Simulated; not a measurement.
**RbTlP2H4O8: a single-point run**

The task is a single point on RbTlP2H4O8 that gives the gradients at the nuclei.

Program: an electronic-structure code. Level of theory: DFT, PBE, plane-wave PAW, default files, scalar-relativistic. These are calculated values, not measurements.

## 1. The starting structure

The structure is monoclinic, space group P2_1 (No. 4). Conventional cell: a = 6.569 Å, b = 4.607 Å, c = 14.503 Å, α = 90.00°, β = 91.82°, γ = 90.00°. Rb (site symmetry 1) has 8 O at 2.90 to 3.42 Å as nearest neighbours. Tl (site symmetry 1) is surrounded by 8 O at 2.89 to 3.48 Å and 1 P at 3.56 Å. H (site symmetry 1) is surrounded by 1 O at 1.05 Å. Around H (site symmetry 1) lie 2 O at 1.17 to 1.24 Å. Around H (site symmetry 1) lie 2 O at 1.18 to 1.24 Å. Around P (site symmetry 1) lie 4 O at 1.53 to 1.60 Å. Around P (site symmetry 1) lie 4 O at 1.53 to 1.59 Å. Only part of the 16 independent sites is listed.

As a file:

```
Rb Tl H P O
1.0
     6.56867    0.00000    0.00000
     0.00000    4.60681    0.00000
    -0.46037    0.00000   14.49583
Rb Tl H P O
2 2 8 4 16
Direct
  0.73868 0.00967 0.12179
  0.26132 0.50967 0.87821
  0.26161 0.99718 0.38316
  0.73839 0.49718 0.61684
  0.75780 0.98470 0.43135
  0.24220 0.48470 0.56865
  0.24213 0.01303 0.07035
  0.75787 0.51303 0.92965
  0.00323 0.50035 0.24869
  0.99677 0.00035 0.75131
  0.49720 0.49829 0.24915
  0.50280 0.99829 0.75085
  0.75809 0.52243 0.37189
  0.24191 0.02243 0.62811
  0.24205 0.47691 0.12849
  0.75795 0.97691 0.87151
  0.60528 0.65559 0.29948
  0.39472 0.15559 0.70052
  0.39810 0.34541 0.20004
  0.60190 0.84541 0.79996
  0.95192 0.40805 0.32490
  0.04808 0.90805 0.67510
  0.04705 0.58673 0.17611
  0.95295 0.08673 0.82389
  0.82667 0.78070 0.43922
  0.17333 0.28070 0.56078
  0.17374 0.21845 0.06228
  0.82627 0.71845 0.93772
  0.66599 0.28088 0.43034
  0.33401 0.78088 0.56966
  0.33132 0.72163 0.07121
  0.66868 0.22163 0.92879
```

## 2. Running it

Contents of input.yaml:

```yaml
crystal:
  lattice:
    - [6.568665, 0.0, 0.0]
    - [0.0, 4.606808, 0.0]
    - [-0.460371, 0.0, 14.495829]
  atoms:
    - { symbol: Rb, position: [0.738679, 0.009672, 0.121792] }
    - { symbol: Rb, position: [0.261321, 0.509672, 0.878208] }
    - { symbol: Tl, position: [0.261607, 0.99718, 0.383157] }
    - { symbol: Tl, position: [0.738393, 0.49718, 0.616843] }
    - { symbol: H, position: [0.7578, 0.984701, 0.43135] }
    - { symbol: H, position: [0.2422, 0.484701, 0.56865] }
    - { symbol: H, position: [0.24213, 0.013031, 0.070354] }
    - { symbol: H, position: [0.75787, 0.513031, 0.929646] }
    - { symbol: H, position: [0.003232, 0.500352, 0.248686] }
    - { symbol: H, position: [0.996768, 0.000352, 0.751314] }
    - { symbol: H, position: [0.497197, 0.498287, 0.249152] }
    - { symbol: H, position: [0.502803, 0.998287, 0.750848] }
    - { symbol: P, position: [0.758085, 0.522425, 0.371892] }
    - { symbol: P, position: [0.241915, 0.022425, 0.628108] }
    - { symbol: P, position: [0.242047, 0.476906, 0.128487] }
    - { symbol: P, position: [0.757953, 0.976906, 0.871513] }
    - { symbol: O, position: [0.605281, 0.65559, 0.299483] }
    - { symbol: O, position: [0.394719, 0.15559, 0.700517] }
    - { symbol: O, position: [0.3981, 0.345412, 0.200043] }
    - { symbol: O, position: [0.6019, 0.845412, 0.799957] }
    - { symbol: O, position: [0.951924, 0.408054, 0.324901] }
    - { symbol: O, position: [0.048076, 0.908054, 0.675099] }
    - { symbol: O, position: [0.047055, 0.586728, 0.176108] }
    - { symbol: O, position: [0.952945, 0.086728, 0.823892] }
    - { symbol: O, position: [0.826666, 0.780703, 0.439225] }
    - { symbol: O, position: [0.173334, 0.280703, 0.560775] }
    - { symbol: O, position: [0.173735, 0.218445, 0.062282] }
    - { symbol: O, position: [0.826265, 0.718445, 0.937718] }
    - { symbol: O, position: [0.665987, 0.280884, 0.430345] }
    - { symbol: O, position: [0.334013, 0.780884, 0.569655] }
    - { symbol: O, position: [0.331315, 0.721629, 0.07121] }
    - { symbol: O, position: [0.668685, 0.221629, 0.92879] }
kpoints:
  mp_grid: { grid: [4, 5, 2] }
scf:
  occupations: { method: fermi_dirac, width: 0.02 }
  convergence: { dr2_threshold: 1.0e-14 }
  max_iter: 100
hamiltonian:
  xc: pbe
  pseudopotentials: { kind: paw }
output:
  forces: true
  stress: true
  populations: true
  efg:
    quadrupole_moments_barn: { Rb: 0.1335, H: 0.00285783, O: -0.02558 }
    contact_densities: true
```

On the command line:

```bash
$ dft run input.yaml --threads 1 --pin off --max-ram 2560MiB --backend cpu --events-out ev --progress --plain --runs-dir out
```

What happens when this is run?

This run ends as converged, with warnings (gradients without spin orbit). That alone doesn't make the input a sound one.

In the input, scf.convergence.dr2_threshold is 1.0e-14. What could go wrong: threshold needlessly tight. Once met, so tight a threshold does no harm; it costs cycles.

The test: delete scf.convergence.dr2_threshold (the default then holds).

One of the runs behind this (32 atoms in its input), needed 66 s of wall time on one thread of Intel Xeon 6975P-C (Granite Rapids), with a peak memory of 1.1 GiB. The host was shared, and the program was a development build.
